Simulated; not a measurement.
## CoGe (C2/m)

Theory: DFT PBEsol, scalar-relativistic, plane waves, PAW.

Settings: cutoff 420 eV, Γ-centred mesh 10×10×8 on the computed 8-atom cell, Gaussian smearing of 0.10 eV; no spin polarisation.

The structure is relaxed at this level of theory with its symmetry kept. Whether it is the stable form of this composition wasn't checked.

```cif
data_structure
_symmetry_space_group_name_H-M 'C2/m'
_symmetry_Int_Tables_number 12
_cell_length_a 11.5190
_cell_length_b 3.7134
_cell_length_c 4.8639
_cell_angle_alpha 90.000
_cell_angle_beta 99.543
_cell_angle_gamma 90.000
_cell_volume 205.17
loop_
_atom_site_label
_atom_site_type_symbol
_atom_site_symmetry_multiplicity
_atom_site_Wyckoff_symbol
_atom_site_fract_x
_atom_site_fract_y
_atom_site_fract_z
_atom_site_occupancy
Co1 Co 2 a 0.00000 0.00000 0.00000 1
Co2 Co 2 c 0.00000 0.00000 0.50000 1
Co3 Co 4 i 0.30278 0.50000 0.67299 1
Ge1 Ge 4 i 0.31663 0.50000 0.18106 1
Ge2 Ge 4 i 0.06957 0.50000 0.28143 1
```

Problem. Formation energy from the elements' standard states (uncorrected)?

Solution. -0.293 eV/atom.

Problem. Density of states at the Fermi level?

Solution. 4.29 states/eV per cell.

Problem. Löwdin character within 0.5 eV of the Fermi level?

Solution. Co 3d 78 %, Ge 4p 16 %.

Problem. Bulk modulus?

Solution. 167 GPa.

Problem. Its pressure derivative?

Solution. 4.6.

Problem. Bader charges (e)?

Solution. Co (1 in the cell) -0.19, Co (1 in the cell) -0.23, Co (2 in the cell) -0.21, Ge (2 in the cell) 0.18, Ge (2 in the cell) 0.24.

A ferromagnetic start lost its moments in a first run, so spin was left out; other magnetic orders weren't tried.

Cost: 9 of the runs behind this (inputs of 2 to 8 atoms) took 0.92 s to 2.6 min of wall time each (median 2.2 min), on 1 to 4 threads of Intel Xeon 6975P-C (Granite Rapids), where recorded. For example: PBEsol fixed-volume relaxation (5 runs), 2 to 2.6 min each on 2 threads; PBEsol single point, 2.4 min on 2 threads; PBEsol cell relaxation, 2.5 min on 2 threads. Each time covers all that its run computed. Some hosts were shared, so the times are rough. The program was a development build.
